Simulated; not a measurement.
Input of a run:

File input.yaml:

```yaml
crystal:
  lattice:
    - [1.990968, -2.15355, 0.0]
    - [1.990968, 2.15355, 0.0]
    - [0.0, 0.0, 5.155928]
  atoms:
    - { symbol: Cu, position: [0.501391, -0.00792, -0.003099] }
    - { symbol: Cu, position: [-0.001827, 0.488699, 0.493582] }
    - { symbol: O, position: [0.494269, 0.507184, 0.252127] }
    - { symbol: O, position: [0.508504, 0.500442, 0.741345] }
hamiltonian:
  xc: pbe
  pseudopotentials: { kind: paw }
kpoints:
  mp_grid: { grid: [9, 9, 5] }
scf:
  occupations: { method: fermi_dirac, width: 0.05 }
output:
  forces: true
  stress: true
  eigenvalues: true
```

Potentials or basis: built-in PAW.

Launch:

```console
$ dft run input.yaml --threads 2 --pin off --max-ram 5120MiB --backend cpu --events-out ev --progress --plain --runs-dir out
```

(1) Predict the pressure.

(2) Estimate the band gap on the k mesh.

(3) Estimate the largest force.

## Answers

(1) 1.7 GPa.

(2) none (metal or under the smearing width).

(3) 0.634 eV/Å.

Caveat: the pressure holds a Pulay correction of +0.6 GPa for the finite cutoff; the run has no spin polarisation; semilocal functionals often make such compounds metallic where correlation or magnetic order opens a gap, which also shifts bond lengths.

A run of the PBE single point behind this (4 atoms in its input) took 13 s on 2 threads of AMD EPYC 7R43 (Zen 3), with a peak memory of 0.51 GiB. The host was shared, so the time is rough. The program was a development build.
